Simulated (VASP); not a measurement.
Runs of VASP 6.6.1 on CuO. The typed cell holds 2 atoms: a = 2.993 Å, b = 2.993 Å, c = 2.993 Å, α = 60.00°, β = 60.00°, γ = 60.00°. The cell comes from a database or a generator and needn't be the stable form of this composition.

| cell | target pressure | other keys | gap on the mesh (eV) | pressure (GPa) | relaxed volume (Å³/atom) | largest force (eV/Å) |
| --- | --- | --- | --- | --- | --- | --- |
| relaxed to 5 GPa from: pressure_gpa = 5; atom 2 moved 0.45 Å | 5 GPa | - | none | 5.0 | - | 0.01 |
| relaxed to 10 GPa from: pressure_gpa = 10; atom 2 moved 0.45 Å | 10 GPa | - | none | 10.1 | - | - |
| relaxed to 2 GPa from: pressure_gpa = 2; atom 2 moved 0.45 Å | 2 GPa | - | none | 2.0 | - | 0.01 |
| relaxed to 30 GPa from: pressure_gpa = 30; atom 2 moved 0.45 Å | 30 GPa | - | none | 30.2 | - | - |
| relaxed | - | LREAL = Auto | none | 0.0 | 9.11 | 0.01 |
| relaxed from: pressure_gpa = 0; atom 2 moved 0.45 Å | - | - | none | 0.1 | (a) | 0.01 |
| relaxed to 20 GPa from: pressure_gpa = 20; atom 2 moved 0.45 Å | 20 GPa | - | none | 20.0 | - | 0.01 |

Alike in all rows: task relaxation of cell and atoms; level PBEsol; potentials or basis VASP PAW PBE potentials, release 64 (Cu, O); no spin polarisation; k mesh 11 × 11 × 11; cutoff (eV) 600; smearing fermi-dirac 0.05 eV.

Estimate the missing entries.

(a) 9.12.

Caveats: the PAW data sets were made with another functional, which shifts forces and pressure a little; an odd number of electrons without spin polarisation forces a metal; a magnetic or distorted state may lie lower; the run has no spin polarisation; semilocal functionals often make such compounds metallic where correlation or magnetic order opens a gap, which also shifts bond lengths; the cell is relaxed towards a set pressure, so the enthalpy falls and the energy may rise (some runs).

A gap of «none» marks a metal or a gap under the smearing width.

Timing: 7 timed runs behind this (PBEsol cell relaxation; inputs of 2 atoms) took 11 to 22 min of wall time each (median 16 min), on one MPI rank of Intel Xeon 6975P-C (Granite Rapids). Launch command: `mpirun -np 1 vasp_std > vasp.out`. The hosts were shared with other jobs.
